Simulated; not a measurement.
Pt3Pb: do energies and stresses tell the same story?

These are results of an electronic-structure code, DFT r2SCAN, scalar-relativistic, plane waves, PAW, not measurements.

Settings: cutoff 500 eV, Γ-centred mesh 10×10×10 on the computed 4-atom cell, Gaussian smearing of 0.10 eV; no spin polarisation.

Relaxed cell: Pm-3m, a = 4.093 Å, b = 4.093 Å, c = 4.093 Å, α = 90.00°, β = 90.00°, γ = 90.00°, 4 atoms in the primitive cell. Whether it is the stable form of this composition wasn't checked.

Energies at zero smearing and pressures from the stress tensor, at volumes with shape and atoms relaxed:
| V (Å³/atom) | E − E(first) (meV/atom) | P (GPa) |
| --- | --- | --- |
| 16.118 | 0.00 | 14.06 |
| 16.632 | -32.27 | 6.32 |
| 17.146 | -41.98 | -0.04 |
| 17.661 | -33.20 | -5.25 |
| 18.175 | -9.27 | -9.50 |

Q: Check P = −dE/dV between neighbouring volumes, and get the bulk modulus from the pressures alone.

A: With 1 eV/Å³ = 160.2 GPa:
```
middle V (Å³/atom)  −ΔE/ΔV (GPa) mean P (GPa)
            16.375        10.052        10.191
            16.889         3.022         3.140
            17.404        -2.735        -2.641
            17.918        -7.451        -7.371
```

The two differ by 0.14 GPa at most. The mean of two end pressures misses the average over a step by about ΔV² P″/12, up to 0.13 GPa here; with that taken off 0.01 GPa remains. Around V = 17.146 Å³/atom, the two neighbours give B = −V ΔP/ΔV = 17.146 × 11.56 / 1.029 = 192.7 GPa, against B0 = 191.7 GPa from the Birch–Murnaghan fit of the energies.

Spin–orbit coupling is left out, which can shift energies with elements as heavy as these.

Cost: 6 runs of about 4.6 core-minutes in all, on Arm Neoverse V1 (shared hosts).